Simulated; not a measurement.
## Point defect: Re on a Mo site in MoS$_{2}$

Level of theory: DFT PBE+D3(BJ), scalar-relativistic, plane waves, PAW. (420 eV cutoff, 3×3×2 k-mesh, shifted by half a step, Gaussian smearing of 0.01 eV, collinear spin)

Host crystal, relaxed:

```cif
data_structure
_symmetry_space_group_name_H-M 'P 1'
_symmetry_Int_Tables_number 1
_cell_length_a 3.1493
_cell_length_b 3.1493
_cell_length_c 12.0928
_cell_angle_alpha 90.000
_cell_angle_beta 90.000
_cell_angle_gamma 120.000
_cell_volume 103.87
loop_
_atom_site_label
_atom_site_type_symbol
_atom_site_fract_x
_atom_site_fract_y
_atom_site_fract_z
_atom_site_occupancy
Mo1 Mo 0.66667 0.33333 0.25000 1
Mo2 Mo 0.33333 0.66667 0.75000 1
S1 S 0.33333 0.66667 0.37949 1
S2 S 0.66667 0.33333 0.87949 1
S3 S 0.33333 0.66667 0.12051 1
S4 S 0.66667 0.33333 0.62051 1
```

Supercell of 24 atoms, rows in host cell vectors: 0 -2 0; -2 0 0; 0 0 -1. Atoms relax at the host's cell, keeping the symmetry that the supercell leaves at the site. The cell is small, so energies carry finite-size errors of tenths of an eV. The host's Kohn–Sham gap is 0.77 eV.

Spin-orbit coupling is left out, which matters for the bands and energies of heavy elements. Starting moments were lost in some runs.

Defect: Re on a Mo site, charge -1.

Command:

```bash
dft run input.yaml --threads 4 --pin off --max-ram 10240MiB --backend cpu --events-out ev --progress --plain --runs-dir out
```

The input:

```yaml
crystal:
  lattice:
    - [3.1492766197, -5.4547071124, 0.0]
    - [-6.2985532394, -1.0e-10, 0.0]
    - [0.0, 0.0, -12.0928266346]
  atoms:
    - { symbol: Re, position: [0.3333333333, 0.1666666667, 0.75], spin: 2.0 }
    - { symbol: Mo, position: [0.8313573651, 0.1627147303, 0.75] }
    - { symbol: Mo, position: [0.3372852697, 0.6686426349, 0.75] }
    - { symbol: Mo, position: [0.8313573651, 0.6686426349, 0.75] }
    - { symbol: Mo, position: [0.1666171708, 0.3333828292, 0.25] }
    - { symbol: Mo, position: [0.6667656585, 0.3333828292, 0.25] }
    - { symbol: Mo, position: [0.1666171708, 0.8332343415, 0.25] }
    - { symbol: Mo, position: [0.6666666667, 0.8333333333, 0.25] }
    - { symbol: S, position: [0.167466879, 0.332533121, 0.620836267] }
    - { symbol: S, position: [0.665066242, 0.332533121, 0.620836267] }
    - { symbol: S, position: [0.167466879, 0.834933758, 0.620836267] }
    - { symbol: S, position: [0.6666666667, 0.8333333333, 0.6196312621] }
    - { symbol: S, position: [0.3333333333, 0.1666666667, 0.1204453015] }
    - { symbol: S, position: [0.8334335595, 0.1668671189, 0.1202622925] }
    - { symbol: S, position: [0.3331328811, 0.6665664405, 0.1202622925] }
    - { symbol: S, position: [0.8334335595, 0.6665664405, 0.1202622925] }
    - { symbol: S, position: [0.167466879, 0.332533121, 0.879163733] }
    - { symbol: S, position: [0.665066242, 0.332533121, 0.879163733] }
    - { symbol: S, position: [0.167466879, 0.834933758, 0.879163733] }
    - { symbol: S, position: [0.6666666667, 0.8333333333, 0.8803687379] }
    - { symbol: S, position: [0.3333333333, 0.1666666667, 0.3795546985] }
    - { symbol: S, position: [0.8334335595, 0.1668671189, 0.3797377075] }
    - { symbol: S, position: [0.3331328811, 0.6665664405, 0.3797377075] }
    - { symbol: S, position: [0.8334335595, 0.6665664405, 0.3797377075] }
  host:
    lattice:
      - [3.1492766197, 0.0, 0.0]
      - [-1.5746383099, 2.7273535562, 0.0]
      - [0.0, 0.0, 12.0928266346]
    atoms:
      - { symbol: Mo, position: [0.6666666667, 0.3333333333, 0.25] }
      - { symbol: Mo, position: [0.3333333333, 0.6666666667, 0.75] }
      - { symbol: S, position: [0.3333333333, 0.6666666667, 0.3794859648] }
      - { symbol: S, position: [0.6666666667, 0.3333333333, 0.8794859648] }
      - { symbol: S, position: [0.3333333333, 0.6666666667, 0.1205140352] }
      - { symbol: S, position: [0.6666666667, 0.3333333333, 0.6205140351] }
total_charge: -1
basis:
  ecutwfc: 420
  xc_grid: 2
kpoints:
  mp_grid: { grid: [3, 3, 2], shift: [0.0, 0.0, 0.5] }
hamiltonian:
  xc: pbe
  dispersion: d3bj
scf:
  occupations: { method: gaussian, width: 0.01 }
output:
  forces: true
  stress: false
  eigenvalues: true
  populations: true
  charged_corrections:
    defect_position: [0.33333333, 0.16666667, 0.75]
    epsilon: [[15.7271, 0.0, 0.0], [0.0, 15.7271, 0.0], [0.0, 0.0, 7.2062]]
  write_density: true
  write_potential: true
  elf: true
  volumetric_format: npy
magnetization:
  spin_polarized: true
relax:
  adjacent_minimum: "off"
  f_tol: 0.025
  max_steps: 45
```

From the output:

```
Warning: RAYON_NUM_THREADS=4 ignored (pool sized by the plan → 4); use --threads N
Crystal: 24 atoms, lattice volume = 415.470 Å³
Basis set: ecut = 420 eV, 8129 PW (Γ), exchange–correlation on 90×90×162 points (8 copies of the dense FFT grid, shifted against one another)
Bands: 130, of which v1, the nominal top of the filled ones, is band 105 counted from 1 (104 counted from 0)
Symmetry: 12 space group operations
Space group: P-6m2 (ITA 187), of the structure as read, at distance tolerance 7.5e-5 Å
k-points: 3 of 18 (time reversal used)
relax step   1: F+E_penalty+E_count = -60010.13031880 eV  Δ(F+E_penalty+E_count) = +0.000e0 eV  max|allowed force component| = 3.067e-1 eV/Å  Δτ_max = 0.0000 Å
relax step   2: F+E_penalty+E_count = -60010.14072495 eV  Δ(F+E_penalty+E_count) = -1.041e-2 eV  max|allowed force component| = 4.798e-2 eV/Å  Δτ_max = 0.0140 Å
relax step   3: F+E_penalty+E_count = -60010.14159308 eV  Δ(F+E_penalty+E_count) = -8.681e-4 eV  max|allowed force component| = 6.372e-3 eV/Å  Δτ_max = 0.0034 Å
SCF converged after 14 iterations
Free energy (F): -60010.141593 eV
E sigma→0 (E₀):  -60010.140657 eV
Fermi energy:    12.738106 eV
```

The relaxation gained 0.01 eV in 3 steps. The run took 54 s on 4 threads of AMD EPYC 7B13 (Zen 3), with other jobs on the host, peak memory 1.5 GiB.